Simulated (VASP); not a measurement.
Here is a VASP 6.6.1 calculation.

Contents of INCAR:

```
SYSTEM = Sb2O3
ALGO = Normal ; EDIFF = 1E-7
EDIFFG = -0.005 ; ENCUT = 600
IBRION = 2 ; ISIF = 3
ISMEAR = 0 ; KPAR = 4
LASPH = .True. ; LCHARG = .False.
LREAL = .False. ; LWAVE = .False.
NELM = 80 ; NSW = 90
PREC = Accurate ; SIGMA = 0.03
```

Contents of KPOINTS:

```
k-points
0
Gamma
  4 4 4
  0 0 0
```

The input POSCAR:

```
Sb2O3                                   
1.0
   -0.0000000000      5.3940008706      5.3940008706
    5.3940008706      0.0000000000      5.3940008706
    5.3940008706      5.3940008706     -0.0000000000
  Sb              O             
     8    12
Direct
     0.8797878893828184    0.8797878893828184    0.8797878893828184
     0.8893636681484621    0.3702121106171816    0.3702121106171816
     0.8797878893828184    0.8797878893828184    0.3606363318515379
     0.3702121106171816    0.8893636681484621    0.3702121106171816
     0.3606363318515379    0.8797878893828184    0.8797878893828184
     0.3702121106171816    0.3702121106171816    0.3702121106171816
     0.8797878893828184    0.3606363318515379    0.8797878893828184
     0.3702121106171816    0.3702121106171816    0.8893636681484621
     0.8063414139770135    0.1936585860229866    0.1936585860229866
     0.4436585860229866    0.0563414139770134    0.4436585860229866
     0.1936585860229866    0.8063414139770135    0.8063414139770135
     0.0563414139770134    0.4436585860229866    0.0563414139770134
     0.1936585860229866    0.8063414139770135    0.1936585860229866
     0.4436585860229866    0.4436585860229866    0.0563414139770134
     0.8063414139770135    0.1936585860229866    0.8063414139770135
     0.0563414139770134    0.0563414139770134    0.4436585860229866
     0.4436585860229866    0.0563414139770134    0.0563414139770134
     0.1936585860229866    0.1936585860229866    0.8063414139770135
     0.0563414139770134    0.4436585860229866    0.4436585860229866
     0.8063414139770135    0.8063414139770135    0.1936585860229866
```

Potentials or basis: VASP PAW LDA potentials, release 64 (Sb, O).

Launch:

```bash
$ cat potpaw_LDA.64/Sb/POTCAR potpaw_LDA.64/O/POTCAR > POTCAR
$ mpirun -np 4 vasp_std > vasp.out
```

(1) Estimate the space group after relaxing (to 0.05 Å).

(2) Predict the band gap on the k mesh.

## Answers

(1) Fd-3m (No. 227).

(2) 2.62 eV, indirect (least direct gap 2.91 eV).

Caveat: spin-orbit coupling is left out, which moves the levels of the heavy elements.

Time and hardware: the LDA cell relaxation behind this (20 atoms in its input) needed 2.7 min of wall time on 4 MPI ranks of Intel Xeon Platinum 8488C (Sapphire Rapids). The host was shared with other jobs.
